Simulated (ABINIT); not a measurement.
# TiS2 (P-3m1) in ABINIT: convergence with nband

Aim: find how far nband must go before the results for TiS2 settle, at PBE. This setting moves, with any that are tied to it; all else stays.

Everything below comes from runs of ABINIT 10.8.3 (patched build). Logs are shortened: lines on timing, memory, paths and dates and some standing lists are left out, and cuts for length are marked. The log counts tension as positive stress, the text compression.

**1. Starting point**

The structure is trigonal, space group P-3m1 (No. 164). The conventional cell has a = 3.412 Å, b = 3.412 Å, c = 5.695 Å, α = 90.00°, β = 90.00°, γ = 120.00°. Around Ti (site symmetry -3m) lie 6 S at 2.43 Å. Around S (site symmetry 3m) lie 3 Ti at 2.43 Å.

**2. With nband 13**

File run.abi:

```
# Pseudopotentials
pp_dirpath "./"
pseudos "22_Ti_12_2.0_2.8_pbe_n_v1.0.psp8, 16_S_6_1.8_1.9_pbe_n_v1.0.psp8"

# Structure
acell 3*1.0 Angstrom
rprim
     3.4120000000     0.0000000000     0.0000000000
    -1.7060000000     2.9548786777     0.0000000000
     0.0000000000     0.0000000000     5.6950000000
ntypat 2
znucl 22 16
natom 3
typat 1 2 2
xred
     0.0000000000     0.0000000000     0.0000000000
     0.6666666667     0.3333333333     0.7500000000
     0.3333333333     0.6666666667     0.2500000000

# Plane-wave basis
ecut 30.0

# k points
kptopt 1
ngkpt 9 9 5
nshiftk 1
shiftk 0.0 0.0 0.0

# Exchange and correlation
ixc 11

# Bands and occupations
nband 13
occopt 3
tsmear 0.00183747

# SCF cycle
nstep 100
tolvrs 1.0e-10

# Output
iomode 3
prtwf 0
prtden 0
prteig 0
prtebands 0
enunit 1
```

Potentials or basis: SPMS NC PBE v1.0.

Run with:

```console
$ abinit run.abi > log 2>&1
```

Wall time 6 min (1 thread of Arm Neoverse N1, shared host); peak memory 0.09 GiB.

The run converged. Its results:

```
Free energy                                           : -2199.2185 eV
Pressure                                              : 0.4 GPa
Largest force                                         : 0.129 eV/Å
Band gap on the k mesh                                : none (metal or under the smearing width)
Valence electrons inside the program's atomic spheres : Ti 9.42; S 3.91
```

**3. With nband 14**

run.abi, as its differences from that of step 2:

```diff
@@ -32,3 +32,3 @@
 # Bands and occupations
-nband 13
+nband 14
 occopt 3
```

Potentials or basis: SPMS NC PBE v1.0.

Run with:

```console
$ abinit run.abi > log 2>&1
```

Wall time 4 min (1 thread of Arm Neoverse N1, shared host); peak memory 0.1 GiB.

It converged, with:

```yaml
Free_energy: -2199.2185 eV
Pressure: 0.4 GPa
Largest_force: 0.129 eV/Å
Band_gap_on_the_k_mesh: none (metal or under the smearing width)
Valence_electrons_inside_the_program's_atomic_spheres: Ti 9.42; S 3.91
```

**4. With nband 15**

run.abi, as its differences from that of step 3:

```diff
@@ -32,3 +32,3 @@
 # Bands and occupations
-nband 14
+nband 15
 occopt 3
```

Run with:

```console
$ abinit run.abi > log 2>&1
```

Wall time 2.5 min (1 thread of Arm Neoverse N1, shared host); peak memory 0.1 GiB.

It converged, with:

- Free energy: -2199.2185 eV
- Pressure: 0.4 GPa
- Largest force: 0.129 eV/Å
- Band gap on the k mesh: none (metal or under the smearing width)
- Valence electrons inside the program's atomic spheres: Ti 9.42; S 3.91

**5. With nband 16**

run.abi, as its differences from that of step 4:

```diff
@@ -32,3 +32,3 @@
 # Bands and occupations
-nband 15
+nband 16
 occopt 3
```

Run with:

```console
$ abinit run.abi > log 2>&1
```

Run time: 2.4 min. Hardware: 1 thread of Arm Neoverse N1, shared host; peak memory 0.1 GiB.

Results (log left out):

| Quantity | Value |
| --- | --- |
| Free energy | -2199.2185 eV |
| Pressure | 0.4 GPa |
| Largest force | 0.129 eV/Å |
| Band gap on the k mesh | none (metal or under the smearing width) |
| Valence electrons inside the program's atomic spheres | Ti 9.42; S 3.91 |

**6. With nband 17**

run.abi, as its differences from that of step 5:

```diff
@@ -32,3 +32,3 @@
 # Bands and occupations
-nband 16
+nband 17
 occopt 3
```

Potentials or basis: SPMS NC PBE v1.0.

Run with:

```console
$ abinit run.abi > log 2>&1
```

It took 2.1 min on 1 thread of Arm Neoverse N1, shared host; peak memory 0.1 GiB.

The run converged. Its results:

```
Free energy                                           : -2199.2185 eV
Pressure                                              : 0.4 GPa
Largest force                                         : 0.129 eV/Å
Band gap on the k mesh                                : none (metal or under the smearing width)
Valence electrons inside the program's atomic spheres : Ti 9.42; S 3.91
```

**7. With nband 20**

run.abi, as its differences from that of step 6:

```diff
@@ -32,3 +32,3 @@
 # Bands and occupations
-nband 17
+nband 20
 occopt 3
```

Run with:

```console
$ abinit run.abi > log 2>&1
```

It took 2.5 min on 1 thread of Arm Neoverse N1, shared host; peak memory 0.11 GiB.

The run converged. Its results:

```yaml
Free_energy: -2199.2185 eV
Pressure: 0.4 GPa
Largest_force: 0.129 eV/Å
Band_gap_on_the_k_mesh: none (metal or under the smearing width)
Valence_electrons_inside_the_program's_atomic_spheres: Ti 9.42; S 3.91
```

**8. With nband 26**

run.abi, as its differences from that of step 7:

```diff
@@ -32,3 +32,3 @@
 # Bands and occupations
-nband 20
+nband 26
 occopt 3
```

Potentials or basis: SPMS NC PBE v1.0.

Run with:

```console
$ abinit run.abi > log 2>&1
```

run.abo:

```text
.Version 10.8.3 of ABINIT
 Symmetries : space group P-3 m 1 (#164); Bravais hP (primitive hexag.)
================================================================================
 Values of the parameters that define the memory need of the present run
     intxc =       0    ionmov =       0      iscf =       7    lmnmax =       6
     lnmax =       6     mgfft =      54  mpssoang =       3    mqgrid =    3001
     natom =       3  nloc_mem =       1    nspden =       1   nspinor =       1
    nsppol =       1      nsym =      12    n1xccc =    2501    ntypat =       2
    occopt =       3   xclevel =       2
       mpw =        3062          nfft =       55296          nkpt =          50
================================================================================
================================================================================

--------------------------------------------------------------------------------
------------- Echo of variables that govern the present computation ------------
--------------------------------------------------------------------------------
 -outvars: echo values of preprocessed input variables --------
            acell      1.8897261259E+00  1.8897261259E+00  1.8897261259E+00 Bohr
              amu      4.78800000E+01  3.20660000E+01
             ecut      3.00000000E+01 Hartree
           enunit           1
              ixc          11
         kptrlatt        9    0    0      0    9    0      0    0    5
          kptrlen      5.38099514E+01
            natom           3
            nband          26
            ngfft          32      32      54
             nkpt          50
            nstep         100
             nsym          12
           ntypat           2
           occopt           3
           prtden           0
        prtebands           0
[... 161 lines left out ...]
 Fermi (or HOMO) energy (eV) =   5.33372   Average Vxc (eV)= -10.20740
 Eigenvalues (   eV  ) for nkpt=  50  k points:
 kpt#   1, nband= 26, wtk=  0.00247, kpt=  0.0000  0.0000  0.0000 (reduced coord)
 -52.34099  -28.56242  -28.51971  -28.51971   -8.42508   -6.74331   -0.00572    2.56141
   2.56141    5.30112    5.39692    5.39692    5.82986    5.82986    6.24277    8.78092
   8.78092   11.38243   12.18192   14.87636   14.87636   16.65610   17.73439   17.73439
  19.06452   19.14281
 prteigrs : prtvol=0 or 1, do not print more k-points.

--- !EnergyTerms
iteration_state     : {dtset: 1, }
comment             : Components of total free energy in Hartree
kinetic             :  2.92830425623013E+01
hartree             :  2.27634796548540E+01
xc                  : -1.48055898212458E+01
Ewald energy        : -5.10485372931196E+01
psp_core            :  2.24928755033404E+00
local_psp           : -6.75251092448890E+01
non_local_psp       : -1.73617759662588E+00
internal            : -8.08196041883910E+01
'-kT*entropy'       : -1.84850052938832E-04
total_energy        : -8.08197890384439E+01
total_energy_eV     : -2.19921849584380E+03
band_energy         : -1.00835359737802E+01
...

 Cartesian components of stress tensor (hartree/bohr^3)
  sigma(1 1)= -3.20904407E-06  sigma(3 2)=  0.00000000E+00
  sigma(2 2)= -3.20904402E-06  sigma(3 1)=  0.00000000E+00
  sigma(3 3)= -3.76387249E-05  sigma(2 1)=  0.00000000E+00

-Cartesian components of stress tensor (GPa)         [Pressure=  4.3207E-01 GPa]
- sigma(1 1)= -9.44133361E-02  sigma(3 2)=  0.00000000E+00
- sigma(2 2)= -9.44133347E-02  sigma(3 1)=  0.00000000E+00
- sigma(3 3)= -1.10736952E+00  sigma(2 1)=  0.00000000E+00

== END DATASET(S) ==============================================================
================================================================================

 -outvars: echo values of variables after computation  --------
            acell      1.8897261259E+00  1.8897261259E+00  1.8897261259E+00 Bohr
           etotal     -8.0819789038E+01
            fcart      5.5681378983E-29  3.2147659145E-29 -0.0000000000E+00
                       5.5681378983E-29  3.2147659145E-29  2.5164353865E-03
                      -1.1136275797E-28 -6.4295318290E-29 -2.5164353865E-03
            rprim      3.4120000000E+00  0.0000000000E+00  0.0000000000E+00
                      -1.7060000000E+00  2.9548786777E+00  0.0000000000E+00
                       0.0000000000E+00  0.0000000000E+00  5.6950000000E+00
           strten     -3.2090440684E-06 -3.2090440193E-06 -3.7638724930E-05
                       0.0000000000E+00  0.0000000000E+00  0.0000000000E+00
           xangst      0.0000000000E+00  0.0000000000E+00  0.0000000000E+00
                       1.7060000000E+00  9.8495955923E-01  4.2712500000E+00
                       1.5199280433E-17  1.9699191185E+00  1.4237500000E+00
             xred      0.0000000000E+00  0.0000000000E+00  0.0000000000E+00
                       6.6666666667E-01  3.3333333333E-01  7.5000000000E-01
                       3.3333333333E-01  6.6666666667E-01  2.5000000000E-01
 Calculation completed.
```

Wall time 3.4 min (1 thread of Arm Neoverse N1, shared host); peak memory 0.12 GiB.

Results:

```yaml
Free_energy: -2199.2185 eV
Pressure: 0.4 GPa
Largest_force: 0.129 eV/Å
Band_gap_on_the_k_mesh: none (metal or under the smearing width)
Valence_electrons_inside_the_program's_atomic_spheres: Ti 9.42; S 3.91
```

**9. Summary**

```csv
nband,"energy less the tightest run, at zero smearing (meV/atom)",SCF cycles,CPU time (s),peak memory (GiB)
13,0.00,48,360,0.09
14,0.00,29,240,0.1
15,0.00,16,150,0.1
16,0.00,14,140,0.1
17,0.00,11,130,0.1
20,0.00,11,150,0.11
26,0.00,11,210,0.12
```

Against the tightest run, the energy stays within 1 meV/atom from 13 on. The tightest run that finished is the yardstick and may itself not be fully converged.
